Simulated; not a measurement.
SnO:

```xyz
4
Lattice="3.8137 0.0000 0.0000 0.0000 3.8137 0.0000 0.0000 0.0000 4.8869" Properties=species:S:1:pos:R:3 pbc="T T T"
Sn    1.9068    0.0000    3.7367
Sn    0.0000    1.9068    1.1503
O     0.0000    0.0000    0.0000
O     1.9068    1.9068    0.0000
```

The cell is a database's computed one.

Program: an electronic-structure code. Alike in all runs: task band structure; potentials or basis all-electron LAPW, scalar-relativistic; no spin polarisation; cell as given; k mesh 7 × 7 × 6; cutoff (eV) 318; smearing fermi-dirac 0.05 eV; basis error allowed 0.002 eV/atom.

**Question.** Order these runs on this cell by their pressure, lowest first.
A. level PBE
B. level r2SCAN
C. level LDA

**Answer.** C (-3.3 GPa), B (-0.4 GPa), A (3.6 GPa).

Cost: 3 timed runs behind this (inputs of 4 atoms) needed 22 to 25 s of wall time each, on 2 threads of Intel Xeon Platinum 8488C (Sapphire Rapids). The hosts were shared with other jobs. The program was a development build.
